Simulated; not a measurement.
# HgS (Fm-3m): settings compared, part 2 of 2

**5. Single point, PBE**

File input.yaml:

```yaml
crystal:
  lattice:
    - [0.0, 2.790765, 2.790765]
    - [2.790765, 0.0, 2.790765]
    - [2.790765, 2.790765, 0.0]
  atoms:
    - { symbol: Hg, position: [0.0, 0.0, 0.0] }
    - { symbol: S, position: [0.5, 0.5, 0.5] }
kpoints:
  mp_grid: { grid: [8, 8, 8] }
scf:
  occupations: { method: gaussian, width: 0.024 }
hamiltonian:
  xc: pbe
  pseudopotentials: { kind: all_electron, lapw: { basis_error: 0.001 } }
output:
  forces: true
  stress: true
  eigenvalues: true
```

Potentials or basis: all-electron LAPW, scalar-relativistic.

Run with:

```console
$ dft run input.yaml --threads 1 --pin off --max-ram 3072MiB --backend cpu --events-out ev --progress --plain --runs-dir out
```

Standard output:

```text
Warning: RAYON_NUM_THREADS=1 ignored (pool sized by the plan → 1); use --threads N
LAPW: plane waves up to 7.285 Å⁻¹, error target 1.0e-3 eV per atom; small_component_spin mean_spin; S in spheres of 1.215 Å, 14 of its electrons in bands, Dirac shells []; Hg in spheres of 1.575 Å, 34 of its electrons in bands, Dirac shells [] (how accurate: hamiltonian.pseudopotentials.lapw.basis_error, Limitations)
Engine: dft, aarch64-unknown-linux-gnu
Pseudopotentials: kind: all_electron
Pseudopotential: Hg, LAPW, valence charge 34, lapw/all_electron/scalar/gaussian/Hg, Koelling and Harmon's equation, gaussian nucleus
Pseudopotential: S, LAPW, valence charge 14, lapw/all_electron/scalar/gaussian/S, Koelling and Harmon's equation, gaussian nucleus
Functional definition: PBE
  parameter kappa = 0.804
  parameter beta = 0.06672455060314922
  exchange = pbe_x(kappa = kappa, mu = beta*pi^2/3)
  correlation = pbe_c(beta = beta)
Crystal: 2 atoms, lattice volume = 43.471 Å³
Basis set: ecut = 202.20122423193072 eV, 283 PW (Γ), exchange–correlation at level 2
Bands: 29, of which v1, the nominal top of the filled ones, is band 24 counted from 1 (23 counted from 0)
Symmetry: 48 space group operations
Space group: Fm-3m (ITA 225), of the structure as read, at distance tolerance 3.5e-5 Å
k-points: 29 of 512
Non-local potential: Hg, projectors of the file, none
Non-local potential: S, projectors of the file, none
Initial density: superposition of atomic densities (chi_scale 0.1, normalization cell, long waves kept (reshape's long-wave potential 0.00 eV rms))
Initial wavefunctions: plane waves of lowest kinetic energy (no species holds an atomic orbital)
Functional: x = pbe(κ = 0.804, μ = 0.2195149727645171), c = pbe(β = 0.06672455060314922)
iter 1 solved again at ethr=2.30e-3 eV; its pass at ethr=1.00e-1 eV (dr2=1.11e0 eV) is discarded
SCF iter   1: F=—  HF=-544692.925174 eV  |F-HF|=—  |Δ(HF+E_count)|=         —  Δρ=3.54e-2  dr2=1.11e0  ethr=2.30e-3  ⟨swp⟩=2.1  Hψ=5273  notcnv=0
preconditioner: auto → LDOS  [insulator: Δε(μ)=0.053 eV  Ē_g=11.786 eV  σ=0.024 eV  W_gap=0.83  n_scr=14 (ndim 8)  ℏωp=23.9 eV  f_vac=0.076  D(μ)=1.89/eV (n_scr^D=14)  ε∞_Penn≈5.1  β→1.0]
SCF iter   2: F=—  HF=-544692.516055 eV  |F-HF|=—  |Δ(HF+E_count)|=   4.09e-1  Δρ=1.50e-2  dr2=1.79e-1  ethr=2.30e-3  ⟨swp⟩=2.3  Hψ=2589  notcnv=0
preconditioner: auto → none  [insulator: Δε(μ)=0.072 eV  Ē_g=12.193 eV  σ=0.024 eV  W_gap=0.87  n_scr=14 (ndim 8)  ℏωp=23.9 eV  f_vac=0.100  D(μ)=0.87/eV (n_scr^D=0)  ε∞_Penn≈4.8  β→0.5]
iter 3 solved again at ethr=9.28e-6 eV; its pass at ethr=3.74e-4 eV (dr2=4.45e-3 eV) is discarded
SCF iter   3: F=—  HF=-544692.488205 eV  |F-HF|=—  |Δ(HF+E_count)|=   2.78e-2  Δρ=3.12e-3  dr2=4.45e-3  ethr=9.28e-6  ⟨swp⟩=2.0  Hψ=4371  notcnv=0
SCF iter   4: F=—  HF=-544692.470609 eV  |F-HF|=—  |Δ(HF+E_count)|=   1.76e-2  Δρ=1.73e-3  dr2=1.33e-3  ethr=9.27e-6  ⟨swp⟩=2.9  Hψ=2599  notcnv=0
SCF iter   5: F=—  HF=-544692.471569 eV  |F-HF|=—  |Δ(HF+E_count)|=   9.60e-4  Δρ=2.40e-4  dr2=2.24e-5  ethr=2.77e-6  ⟨swp⟩=2.1  Hψ=2463  notcnv=0
SCF iter   6: F=—  HF=-544692.471589 eV  |F-HF|=—  |Δ(HF+E_count)|=   2.02e-5  Δρ=7.27e-5  dr2=4.43e-6  ethr=4.68e-8  ⟨swp⟩=3.0  Hψ=2565  notcnv=0
SCF iter   7: F=-544692.471587 eV  HF=-544692.471587 eV  |F-HF|=2.64e-8  |Δ(HF+E_count)|=   1.41e-6  Δρ=1.21e-5  dr2=6.67e-8  ethr=9.22e-9  ⟨swp⟩=2.0  Hψ=2438  notcnv=0
SCF 1 converged in 7 iterations: F = -544692.471587 eV  dr2 = 6.67e-8
SCF converged after 7 iterations
Free energy (F): -544692.471587 eV
Harris-Foulkes:  -544692.471587 eV  (|F-HF|=2.64e-8)
Internal energy: -544692.471299 eV  (E = F + TS)
E sigma→0 (E₀):  -544692.471443 eV
Entropy (-TS):   -0.000288 eV (-0.144 meV/atom)
Fermi energy:    12.320071 eV
--- Per-component energies (eV) ---
  E_band       = -2711.985145
  E_kinetic    = 621636.915611
  E_xc         = -10832.952408
  E_electrostatic = -1155496.434502  (all electrons and nuclei)
  E_smearing   = -0.000288  (= −TS)
  E_closure    = 0.000000  (closes the sum)
  E_atoms      = -544688.254852  (free atoms, spherical and without spin; not in F)
  Σ components = -544692.471587   (vs F -544692.471587, Δ=0.00e0)
  Basis errors (estimates in eV, not in F): energy 3.6e-4 per atom: plane waves 3.2e-4 (1.8e-4 summed), levels above the bands 0.0e0, relativity 5.5e-8, radial functions 3.6e-5, core shells 1.9e-7; eigenvalues (radial functions only) 6.5e-6; not estimated: angular momenta, meshes, grids; target (lapw.basis_error) 1.0e-3; muffin-tin radii S 1.215 Å, Hg 1.575 Å
--- Forces (eV/Å), atoms counted from 1 ---
  atom   1  Hg    -0.00000000     0.00000000     0.00000000
  atom   2  S      0.00000000    -0.00000000    -0.00000000
  max |Σ_I F_I| component: 1.22e-30 eV/Å
--- Stress (GPa, compression-positive) ---
       -0.662895       0.000000       0.000000
        0.000000      -0.662895      -0.000000
        0.000000      -0.000000      -0.662895
  P = ⅓ Tr σ = -0.6629 GPa (-6.629 kbar)
--- Band table (eV; the first three rows and the last of 29) ---
  k-point 0: bands = ["-192.9897", "-137.7747", "-137.7747", "-137.7747", "-101.7530", "-79.6992", "-79.6969", "-79.6969", "-79.6969", "-79.6950", "-79.6950", "-79.6950", "-50.2172", "-50.2172", "-50.2172", "-0.8089", "6.1772", "6.1772", "6.1772", "6.1817", "6.1817", "11.1025", "11.1025", "11.1025", "11.4631", "21.8818", "21.8818", "21.8818", "23.1259"]
  k-point 1: bands = ["-192.9897", "-137.7747", "-137.7747", "-137.7747", "-101.7530", "-79.6992", "-79.6969", "-79.6969", "-79.6969", "-79.6950", "-79.6950", "-79.6950", "-50.2175", "-50.2172", "-50.2172", "-0.6775", "6.0854", "6.0854", "6.1387", "6.2229", "6.2229", "9.6379", "11.2895", "11.2895", "12.9948", "20.2655", "21.2317", "21.2317", "22.6840"]
  k-point 2: bands = ["-192.9897", "-137.7747", "-137.7747", "-137.7747", "-101.7530", "-79.6992", "-79.6969", "-79.6969", "-79.6969", "-79.6950", "-79.6950", "-79.6950", "-50.2181", "-50.2173", "-50.2173", "-0.3252", "5.8744", "5.8744", "5.9565", "6.3344", "6.3344", "8.3470", "11.7453", "11.7453", "14.4854", "18.4180", "19.6434", "19.6434", "22.8193"]
  k-point 28: bands = ["-192.9897", "-137.7747", "-137.7747", "-137.7747", "-101.7530", "-79.6992", "-79.6969", "-79.6969", "-79.6969", "-79.6950", "-79.6950", "-79.6950", "-50.2184", "-50.2184", "-50.2179", "0.2528", "5.8073", "6.1173", "6.1173", "6.6039", "6.9912", "8.7671", "9.1241", "9.1241", "14.4897", "18.6536", "19.6904", "19.6904", "24.7298"]
```

It took 6.1 s on 1 thread of Arm Neoverse V2, shared host; peak memory 0.28 GiB.

What came out:

- Free energy: -544692.4716 eV
- Pressure: -0.7 GPa
- Band gap on the k mesh: none (metal or under the smearing width)

Levels at points of the mesh, in eV from the Fermi level:
| k point | band 20 | band 21 | band 22 | band 23 | band 24 | band 25 | band 26 | band 27 | band 28 | band 29 |
| --- | --- | --- | --- | --- | --- | --- | --- | --- | --- | --- |
| (0.00, 0.00, 0.00) | -6.14 | -6.14 | -1.22 | -1.22 | -1.22 | -0.86 | 9.56 | 9.56 | 9.56 | 10.81 |
| (0.00, 0.00, -0.50) | -5.82 | -5.82 | -4.80 | 0.13 | 0.13 | 3.20 | 4.74 | 5.62 | 5.62 | 12.09 |
| (0.00, -0.50, -0.50) | -5.72 | -5.15 | -4.29 | -2.43 | -2.43 | -1.60 | 6.72 | 8.98 | 10.54 | 10.54 |

**6. Relaxation of cell and atoms, BLYP**

input.yaml: that of step 5 with these lines changed.

```diff
@@ -11,5 +11,5 @@
 scf:
-  occupations: { method: gaussian, width: 0.024 }
+  occupations: { method: fermi_dirac, width: 0.05 }
 hamiltonian:
-  xc: pbe
+  xc: blyp
   pseudopotentials: { kind: all_electron, lapw: { basis_error: 0.001 } }
@@ -18,2 +18,5 @@
   stress: true
-  eigenvalues: true
+relax:
+  f_tol: 0.01
+  max_steps: 60
+  cell: {}
```

Potentials or basis: all-electron LAPW, scalar-relativistic.

Run with:

```console
$ dft run input.yaml --threads 1 --pin off --max-ram 3072MiB --backend cpu --events-out ev --progress --plain --runs-dir out
```

Standard output:

```text
Warning: RAYON_NUM_THREADS=1 ignored (pool sized by the plan → 1); use --threads N
The last accepted step is kept in <dir> (removed where the run ends without a failure and the disk answers)
LAPW: plane waves up to 7.529 Å⁻¹, error target 1.0e-3 eV per atom; small_component_spin mean_spin; S in spheres of 1.175 Å, 14 of its electrons in bands, Dirac shells []; Hg in spheres of 1.532 Å, 34 of its electrons in bands, Dirac shells [] (how accurate: hamiltonian.pseudopotentials.lapw.basis_error, Limitations)
[... 4 set-up lines as earlier in the session ...]
Functional definition: BLYP
  parameter beta = 0.0042
  parameter a = 0.04918
  parameter b = 0.132
  parameter c = 0.2533
  parameter d = 0.349
  exchange = b88_x(beta = beta)
  correlation = lyp_c(a = a, b = b, c = c, d = d)
Crystal: 2 atoms, lattice volume = 43.471 Å³
Basis set: ecut = 215.9561268926623 eV, 331 PW (Γ), exchange–correlation at level 2
Bands: 29, of which v1, the nominal top of the filled ones, is band 24 counted from 1 (23 counted from 0)
[... 2 set-up lines as earlier in the session ...]
k-points: 29 of 512
[... 4 set-up lines as earlier in the session ...]
Functional: x = b88, c = lyp
iter 1 solved again at ethr=2.73e-3 eV; its pass at ethr=1.00e-1 eV (dr2=1.31e0 eV) is discarded
SCF iter   1: F=—  HF=-544724.805316 eV  |F-HF|=—  |Δ(HF+E_count)|=         —  Δρ=3.82e-2  dr2=1.31e0  ethr=2.73e-3  ⟨swp⟩=2.0  Hψ=5277  notcnv=0
preconditioner: auto → LDOS  [metal: Δε(μ)=0.069 eV  Ē_g=11.917 eV  σ=0.050 eV  W_gap=0.33  n_scr=14 (ndim 8)  ℏωp=23.9 eV  f_vac=0.064  D(μ)=1.21/eV (n_scr^D=8)  β→1.0]
iter 2 solved again at ethr=2.19e-4 eV; its pass at ethr=2.73e-3 eV (dr2=1.05e-1 eV) is discarded
SCF iter   2: F=—  HF=-544724.356040 eV  |F-HF|=—  |Δ(HF+E_count)|=   4.49e-1  Δρ=1.12e-2  dr2=1.05e-1  ethr=2.19e-4  ⟨swp⟩=2.0  Hψ=4366  notcnv=0  defer=1
SCF iter   3: F=—  HF=-544724.317542 eV  |F-HF|=—  |Δ(HF+E_count)|=   3.85e-2  Δρ=2.38e-3  dr2=4.94e-3  ethr=2.19e-4  ⟨swp⟩=2.0  Hψ=2582  notcnv=0
[... 44 lines left out ...]
SCF iter   1: F=—  HF=-544724.361600 eV  |F-HF|=—  |Δ(HF+E_count)|=         —  Δρ=1.45e-6  dr2=1.08e-9  ethr=5.25e-12 (applied; sched 2.07e-12)  ⟨swp⟩=6.7  Hψ=5132  notcnv=0  reapply=5
preconditioner: auto → LDOS  [metal: Δε(μ)=0.054 eV  Ē_g=11.936 eV  σ=0.050 eV  W_gap=0.26  n_scr=14 (ndim 8)  ℏωp=23.0 eV  f_vac=0.119  D(μ)=1.30/eV (n_scr^D=14)  β→1.0]
iter 2 solved again at ethr=1.00e-12 eV; its pass at ethr=2.07e-12 eV (dr2=2.47e-11 eV) is discarded
SCF iter   2: F=-544724.361599 eV  HF=-544724.361599 eV  |F-HF|=1.13e-8  |Δ(HF+E_count)|=   1.08e-6  Δρ=2.64e-7  dr2=2.47e-11  ethr=2.58e-12 (applied; sched 1.00e-12)  ⟨swp⟩=2.0  Hψ=4385  notcnv=0
SCF 5 converged in 2 iterations: F = -544724.361599 eV  dr2 = 2.47e-11
relax step   5: F+E_penalty+E_count = -544724.36159897 eV  Δ(F+E_penalty+E_count) = +1.814e-7 eV  max|allowed force component| = 4.437e-31 eV/Å  Δτ_max = 0.0000 Å  P = +0.028 GPa  Ω = 46.880 Å³  stress off target by 2.77e-2 GPa  SCF on the basis re-selected at this cell (its energy is not comparable with the rows above)  (2 SCF iters)
basis re-selected at this cell: Δ(F+E_penalty+E_count) = +1.814e-7 eV, ΔP = -0.000 GPa vs the last step (what re-selecting the basis moved, after the strain that the cell walked since its last selection, with what the two solves' SCF thresholds leave and, on support functions, any second-order correction that the steps lacked; it is no measure of the basis error at this ecutwfc). This SCF's stress stands 2.77e-2 GPa from its target on what of the cell is left free (relax.cell.stress_tol is 5.00e-2 GPa) and its largest allowed force component is 4.44e-31 eV/Å (relax.f_tol is 1.00e-2 eV/Å): within both
SCF converged after 2 iterations
Free energy (F): -544724.361599 eV
Harris-Foulkes:  -544724.361599 eV  (|F-HF|=1.13e-8)
Internal energy: -544724.351969 eV  (E = F + TS)
E sigma→0 (E₀):  -544724.356784 eV
Entropy (-TS):   -0.009630 eV (-4.815 meV/atom)
Fermi energy:    11.260597 eV
--- Per-component energies (eV) ---
  E_band       = -2753.047227
  E_kinetic    = 621700.413073
  E_xc         = -10864.626230
  E_electrostatic = -1155560.138813  (all electrons and nuclei)
  E_smearing   = -0.009630  (= −TS)
  E_closure    = 0.000000  (closes the sum)
  E_atoms      = -544721.226521  (free atoms, spherical and without spin; not in F)
  Σ components = -544724.361599   (vs F -544724.361599, Δ=0.00e0)
  Basis errors (estimates in eV, not in F): energy 5.2e-4 per atom: plane waves 5.1e-4 (2.9e-4 summed), levels above the bands 1.4e-77, relativity 1.5e-7, radial functions 1.3e-5, core shells 2.1e-7; eigenvalues (radial functions only) 2.0e-6; not estimated: angular momenta, meshes, grids; target (lapw.basis_error) 1.0e-3; muffin-tin radii S 1.205 Å, Hg 1.571 Å
--- Forces (eV/Å), atoms counted from 1 ---
  atom   1  Hg    -0.00000000     0.00000000    -0.00000000
  atom   2  S      0.00000000     0.00000000    -0.00000000
  max |Σ_I F_I| component: 5.95e-31 eV/Å
--- Stress (GPa, compression-positive) ---
        0.027676       0.000000       0.000000
        0.000000       0.027676       0.000000
        0.000000       0.000000       0.027676
  P = ⅓ Tr σ = 0.0277 GPa (0.277 kbar)
--- Relaxed structure (4 steps of the walk, 4 accepted, 1 SCFs on fresh bases) ---
  F+E_penalty+E_count = -544724.36159897 eV   max|allowed force component| = 4.437e-31 eV/Å   (the final SCF, on the basis selected at the relaxed cell)
  cell:  # Å, volume = 46.8804 Å³
    - [-6.8787522444090475e-34, 2.8618950259108273, 2.8618950259108273]
    - [2.8618950259108273, 7.770442350165775e-34, 2.8618950259108273]
    - [2.8618950259108273, 2.8618950259108273, 8.916901057567279e-35]
  atoms:
    - { symbol: Hg, position: [1.365839240592721e-35, -3.0911098602863816e-35, -1.940929447157541e-35] }
    - { symbol: S, position: [0.5, 0.5, 0.5] }
```

Wall time 20 s (1 thread of Arm Neoverse V2, shared host); peak memory 0.3 GiB.

Results:

```yaml
Free_energy: -544724.3616 eV
Relaxed_volume: 23.44 Å³/atom
Relaxed_cell: a = 4.047 Å, b = 4.047 Å, c = 4.047 Å, α = 60.00°, β = 60.00°, γ = 60.00°
Space_group_after_relaxing_to_0.05_Å: Fm-3m (No. 225)
Energy_gained_by_relaxing: 23.7 meV/atom
Ionic_steps: 5
Pressure_after_relaxing: 0.0 GPa
```

Step by step:
| step | energy change (eV) | largest force (eV/Å) | volume (Å³) |
| --- | --- | --- | --- |
| 1 | 0.0000 | 0.0000 | 43.47 |
| 2 | -0.0363 | 0.0000 | 48.78 |
| 3 | -0.0472 | 0.0000 | 47.19 |
| 4 | -0.0474 | 0.0000 | 46.88 |
| 5 | -0.0474 | 0.0000 | 46.88 |

Final structure:
```yaml
crystal:
  lattice:
    - [0.00000, 2.86190, 2.86190]
    - [2.86190, 0.00000, 2.86190]
    - [2.86190, 2.86190, 0.00000]
  atoms:
    - { symbol: Hg, position: [0.00000, 0.00000, 0.00000] }
    - { symbol: S, position: [0.50000, 0.50000, 0.50000] }
```

**7. Summary**

| task | level | cell | k mesh | cutoff (eV) | smearing | basis error allowed | mesh quality | gap on the mesh (eV) | pressure (GPa) |
| --- | --- | --- | --- | --- | --- | --- | --- | --- | --- |
| single point | PBE | as given | 3 × 3 × 3 | 172 | fermi-dirac 0.04 eV | 0.004 eV/atom | coarse | none | 2.2 |
| single point | PBE | as given | 8 × 8 × 8 | 202 | gaussian 0.1 eV | 0.001 eV/atom | not flagged | none | -0.6 |
| single point | PBE | as given | 8 × 8 × 8 | 202 | gaussian 0.02 eV | 0.001 eV/atom | not flagged | none | -0.7 |
| single point | PBE | as given | 8 × 8 × 8 | 202 | gaussian 0.024 eV | 0.001 eV/atom | not flagged | none | -0.7 |
| relaxation of cell and atoms | BLYP | relaxed | 8 × 8 × 8 | - | fermi-dirac 0.05 eV | 0.001 eV/atom | not flagged | - | 0.0 |

Alike in all rows: potentials or basis all-electron LAPW, scalar-relativistic; no spin polarisation.

Caveats: some runs use coarse meshes; the k mesh is thin for a metal, which can move the energy by tens of meV per atom (some runs).

Compare energies only between runs with the same functional and basis.
